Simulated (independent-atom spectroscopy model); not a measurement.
Model calculation of the refractive index n = 1 − δ + i β from Henke atomic scattering factors, independent atoms; the tables cover 30 eV to 30 keV.

The intended calculation: MgTePb₂O₆, density 8.6 g/cm³, photon energy 17479.3 eV.

**Question.** The run returned δ = 4.753e-07 and β = 3.895e-08. What was wrong with the input?

**Answer.** The density was typed ten times too small, and δ and β scale with it. The sound input gives δ = 4.753e-06 and β = 3.895e-07. The typed input was:

```yaml
formula: MgTePb2O6
density: 0.86   # g/cm3
photon_energy: 17479.3   # eV
```
